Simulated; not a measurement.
## Li interstitial in ZrSiO4

Computed with a plane-wave PAW code (scalar-relativistic, PAW set soft_2): PBE, collinear spin where a state has unpaired electrons to hold, 420 eV cutoff, k-mesh 2×2×2.

The relaxed host crystal (Kohn–Sham gap 4.59 eV over the whole zone):

```xyz
12
Lattice="-3.3388 3.3388 3.0117 3.3388 -3.3388 3.0117 3.3388 3.3388 -3.0117" Properties=species:S:1:pos:R:3 pbc="T T T"
Zr    0.0000    0.0000    0.0000
Zr    0.0000    3.3388    1.5059
Si    0.0000    0.0000    3.0117
Si    3.3388    0.0000    1.5059
O     3.3388    2.1117   -1.0862
O     4.5658    0.0000    0.4196
O     2.1117    0.0000    0.4196
O     0.0000    1.2271    1.9255
O     2.1117    3.3388    1.0862
O     3.3388    1.2271    2.5921
O     3.3388   -1.2271    2.5921
O     1.2271    0.0000    4.0980
```

Supercell of 36 atoms, rows of the matrix [[1,0,1],[0,-1,-1],[1,2,0]] times the cell vectors; Li interstitial at (0.333, 0.125, 0.708) in fractions of the cell above. Atoms are relaxed at the host's cell, from a start shaken by 0.05 Å near the defect; charged cells sit in a uniform background.

Question: How does the lattice relax around the defect, and where do the electrons go?

Answer: Nearest atoms to the added Li: charge +1: O 1.83 Å, O 1.84 Å, O 1.88 Å, O 1.89 Å, Si 2.33 Å, O 2.63 Å, Zr 2.66 Å, O 2.69 Å; charge 0: O 1.84 Å, O 1.84 Å, O 1.89 Å, O 1.90 Å, Si 2.34 Å, O 2.62 Å, Zr 2.64 Å, O 2.70 Å.

The largest move of an atom from its ideal place is 1.5 Å at charge +1, 1.5 Å at charge 0, so the cell rearranged and didn't merely relax.

| charge | moment of the cell (μB) | moment on Li (μB) | gap of the cell on the mesh (eV) | carriers |
| --- | --- | --- | --- | --- |
| +1 | 0.00 | 0.00 | 4.51 | none in the bands |
| 0 | 0.50 | 0.00 | 0.00 | in a band of the host or near its edge |

On this mesh the host's own supercell has a gap of 4.62 eV.

Question: What do these numbers say about the valence and the carriers?

Answer: At charge 0 a carrier lies in a band of the host or at its edge (levels aligned by the semicore states), so it isn't shown to be bound to the defect (semilocal functionals spread carriers too far and can miss a bound one), and no level is taken from that state.

Question: Where are the charge-transition levels, and which charge is stable?

Answer: No transition between neighbouring charges can be given. Lowest charge for a Fermi level at the valence band top: +1, at mid gap: +1 (among the charges +1, 0). With the Fermi level at the valence band top the state +1 costs -3.38 eV, and -1.08 eV with the Fermi level at mid gap, which lies 2.30 eV above the valence band top; atoms are taken from and to the elements' standard states, where compounds of them would form first, so a negative cost isn't reached.

No formation energy is given for the neutral state, since the neutral cell holds a carrier in a band.

Relaxed cell at charge +1:

```
ZrSiO4 Li_i charge 1
1.0
     0.0000    6.6775    0.0000
    -6.6775    0.0000    0.0000
     3.3388   -3.3388    9.0352
Zr Si O Li
6 6 24 1
Direct
  0.3415 0.3297 0.6641
  0.0069 0.0084 0.0078
  0.6733 0.6668 0.3359
  0.5936 0.0850 0.1727
  0.2543 0.7512 0.4989
  0.9091 0.4028 0.8355
  0.5055 0.4989 0.0043
  0.1759 0.1703 0.3359
  0.8374 0.8303 0.6674
  0.0901 0.5881 0.1686
  0.7606 0.2505 0.5029
  0.4367 0.9312 0.8358
  0.2595 0.4439 0.8837
  0.9315 0.1101 0.2170
  0.5941 0.7699 0.5491
  0.0274 0.3424 0.0494
  0.6983 0.0065 0.3826
  0.3638 0.6803 0.7227
  0.0309 0.7088 0.0465
  0.6994 0.3746 0.3831
  0.3699 0.0452 0.7126
  0.2976 0.1101 0.2143
  0.9653 0.7750 0.5501
  0.6257 0.4370 0.8818
  0.5654 0.7447 0.1207
  0.2364 0.4136 0.4575
  0.8966 0.0731 0.7897
  0.3338 0.6457 0.2886
  0.0034 0.3116 0.6248
  0.6743 0.9863 0.9586
  0.9659 0.6470 0.2886
  0.6342 0.3085 0.6222
  0.3003 0.9743 0.9500
  0.2353 0.0446 0.4546
  0.9050 0.7051 0.7880
  0.5646 0.3751 0.1231
  0.1930 0.6860 0.8398
```

Caveats: semilocal functionals make gaps too small, which shifts levels too; small supercell, so energies and levels can be off by tenths of an eV; one random start near the defect, so other minima are possible; the program doubts the potential alignment, as is usual in cells this small.

Cost: 6 of the runs behind this needed 2.7 s to 5.4 min of wall time each (median 27 s), on 8 threads of Arm Neoverse V1. Of these: PBE single point (36 atoms), 2.7 s; PBE cell relaxation (12 atoms), 21 s; PBE phonon run, 73 s; PBE relaxation (2 runs, 37 atoms), 34 s to 5.4 min each. Launch command: `dft run input.yaml --threads 8 --pin off --max-ram 16384MiB --backend cpu --events-out ev --progress --plain --runs-dir out`. The times give a sense of scale, and aren't a controlled comparison. The machines were shared, so the times are rough. The program was a development build.
